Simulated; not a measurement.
Crystal: AlPt.

```xyz
2
Lattice="3.0915 0.0000 0.0000 0.0000 3.0915 0.0000 0.0000 0.0000 3.0915" Properties=species:S:1:pos:R:3 pbc="T T T"
Pt    1.5458    1.5458    1.5458
Al    0.0000    0.0000    0.0000
```

Measurements of this composition are mostly on another form, of space group No. 198.

Base run:

* Program: an electronic-structure code
* Functional: PBEsol
* Potentials or basis: all-electron LAPW, scalar-relativistic
* Cutoff: 229 eV (chosen from the basis error)
* Basis error allowed: 0.001 eV/atom
* k mesh: 9 × 9 × 9
* Occupations: fermi-dirac, width 0.05 eV
* Spin: no spin polarisation

Its results: pressure -5.7 GPa.

Problem. After a change of settings the same cell gave: pressure -4.6 GPa. Which change was it?
A. functional from PBEsol to revPBE
B. functional from PBEsol to BLYP
C. functional from PBEsol to LDA
D. functional from PBEsol to r2SCAN

Solution. D.

Runs at the PBE level aren't shown here.

Run times: 6 timed runs behind this (inputs of 2 atoms) took 13 to 16 s of wall time each (median 13 s), on one thread of Arm Neoverse V1. The hosts were shared with other jobs. The program was a development build.
